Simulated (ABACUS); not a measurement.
The system is TiClO.

```
CELL_PARAMETERS angstrom
3.38000 0.00000 0.00000
0.00000 3.79000 0.00000
0.00000 0.00000 8.03000
ATOMIC_POSITIONS crystal
Ti 0.50000 0.00000 0.87800
Ti 0.00000 0.50000 0.12200
Cl 0.00000 0.00000 0.68000
Cl 0.50000 0.50000 0.32000
O 0.00000 0.00000 0.06500
O 0.50000 0.50000 0.93500
```

Base run:

- Program: ABACUS 3.10.1
- Functional: PBE
- Potentials or basis: SG15 ONCV 1.2 PBE
- Cutoff: 1361 eV
- Density cutoff: 5442 eV
- Basis: DZP LCAO (the cutoffs set its grid)
- k mesh: 8 × 7 × 4
- Occupations: fermi-dirac, width 0.05 eV
- Spin: no spin polarisation

Its results: band gap on the k mesh none (metal or under the smearing width); pressure 3.4 GPa; largest force 1.855 eV/Å.

Problem. After a change of settings the same cell gave: band gap on the k mesh none (metal or under the smearing width); pressure -0.9 GPa; largest force 2.083 eV/Å. Which change was it?
A. functional from PBE to r2SCAN
B. functional from PBE to SOGGA
C. potentials or basis from SG15 ONCV 1.2 PBE to PseudoDojo NC SR 0.4.1 PBE standard; k mesh from 8 × 7 × 4 to 6 × 5 × 3
D. functional from PBE to RPBE

Solution. B.

SOGGA binds more tightly than PBE, so the same cell stands under less pressure.

Caveats: the atomic orbitals were generated for these runs and aren't a published set; the cell's inner coordinates are idealised or old, which leaves forces on the atoms; the basis of atomic orbitals isn't converged, which shifts pressures, moduli and gaps; semilocal functionals often make such compounds metallic where correlation or magnetic order opens a gap, which also shifts bond lengths; this functional lacks dispersion, which binds the layers, so the pressure and a relaxed spacing across them are unreliable (some runs); the potentials were made for another functional, which shifts forces and pressure (some runs).

Time and hardware: 7 timed runs behind this (inputs of 6 atoms) took 10 to 31 s of wall time each (median 11 s), on 4 MPI ranks of AMD EPYC 9R45 (Zen 5) or Intel Xeon Platinum 8488C (Sapphire Rapids). Of these: RPBE single point, 10 s; SOGGA single point, 11 s; PBEsol single point, 11 s; PBE single point (2 runs), 11 to 14 s each; r2SCAN single point, 31 s. Launch command: `OMP_NUM_THREADS=1 mpirun -np 4 abacus > log`. Each time covers all that its run computed. The hosts were shared with other jobs.
